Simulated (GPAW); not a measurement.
**TbO2: band structure with PBE**

**Measured values to compare with.**

“Strengths of covalent bonds in LnO2 determined from O K-edge XANES spectra using a Hubbard model”, 2023, pmc:10646950 reports, for a powder of TbO2: band gap 2 ± 0.05 eV (optical).

TbO2:

```
Tb O
1.0
     0.00000    2.61000    2.61000
     2.61000    0.00000    2.61000
     2.61000    2.61000    0.00000
Tb O
1 2
Direct
  0.00000 0.00000 0.00000
  0.75000 0.75000 0.75000
  0.25000 0.25000 0.25000
```

- Program: GPAW 26.7.0
- Task: band structure
- Functional: PBE
- Potentials or basis: GPAW PAW data sets (gpaw-data 1.2.1)
- Cutoff: 800 eV
- Basis: pw
- k mesh: 7 × 7 × 7
- Occupations: fermi-dirac, width 0.05 eV
- Spin: collinear spin, ferromagnetic start
- Starting moments: [6.0, 0.0, 0.0] μB
- Maxiter: 150
- Band path: GXWKGLUWLK,UX
- Band points: 80

```
Pressure                : 13.9 GPa
Band gap on the k mesh  : 0.25 eV, indirect (least direct gap 0.32 eV)
Band gap along the path : 0.18 eV, direct
Net moment              : 6.98 μB per cell
Site moments            : Tb +6.23; O +0.22 μB
```

Levels at the corners of the path, in eV from the valence-band top:
Spin up:
```
point  band 15  band 16  band 17  band 18  band 19  band 20  band 21
    Γ    -4.67    -4.39    -0.42    -0.42    -0.42     5.55     5.55
    X    -2.32    -2.32    -1.38    -1.38     0.00     5.15     7.46
    W    -3.80    -1.90    -1.90    -1.25    -0.18     5.86     6.99
    K    -2.91    -2.32    -1.93    -1.06    -0.26     5.53     7.18
    Γ    -4.67    -4.39    -0.42    -0.42    -0.42     5.55     5.55
    L    -3.76    -2.38    -1.84    -1.20    -1.20     6.29     6.29
    U    -2.91    -2.32    -1.93    -1.06    -0.26     5.53     7.18
    W    -3.80    -1.90    -1.90    -1.25    -0.18     5.86     6.99
    L    -3.76    -2.38    -1.84    -1.20    -1.20     6.29     6.29
    K    -2.91    -2.32    -1.93    -1.06    -0.26     5.53     7.18
    U    -2.91    -2.32    -1.93    -1.06    -0.26     5.53     7.18
    X    -2.32    -2.32    -1.38    -1.38     0.00     5.15     7.46
```
Spin down:
```csv
point,band 10,band 11,band 12,band 13,band 14,band 15
Γ,-0.97,-0.97,-0.97,0.31,0.31,0.31
X,-0.87,-0.81,-0.81,0.18,0.28,0.28
W,-1.60,-0.96,-0.67,0.28,0.30,0.30
K,-1.53,-1.01,-0.51,0.28,0.29,0.33
Γ,-0.97,-0.97,-0.97,0.31,0.31,0.31
L,-1.81,-1.36,-1.36,0.24,0.28,0.28
U,-1.53,-1.01,-0.51,0.28,0.29,0.33
W,-1.60,-0.96,-0.67,0.28,0.30,0.30
L,-1.81,-1.36,-1.36,0.24,0.28,0.28
K,-1.53,-1.01,-0.51,0.28,0.29,0.33
U,-1.53,-1.01,-0.51,0.28,0.29,0.33
X,-0.87,-0.81,-0.81,0.18,0.28,0.28
```

It took 2.6 min on 1 thread of Arm Neoverse V2 (shared host), peak memory 0.53 GiB.

Measured gap of TbO2: 2 eV (optical; powder; “Strengths of covalent bonds in LnO2 determined from O K-edge XANES spectra using a Hubbard model”, 2023, pmc:10646950). This calculation gives 0.18 eV (-1.82 eV). So large a miss can be the level of theory's own, or it may mean another phase, state or a wrong row. Spin-orbit coupling on Tb is left out. The value is that of PBE, without temperature or zero-point motion. Semilocal functionals fall short of measured gaps as a rule. The run's magnetic order (collinear spin, ferromagnetic start) needn't be the measured crystal's.

Caveat: one-centre terms of the f shell are cut off; the magnetic or orbital state may not be the lowest; spin-orbit coupling is left out, which moves the levels of the heavy elements; without U or exact exchange the f levels are misplaced, which can close gaps and shift moments and volumes. The state reached can hang on the start; a lower one may exist.
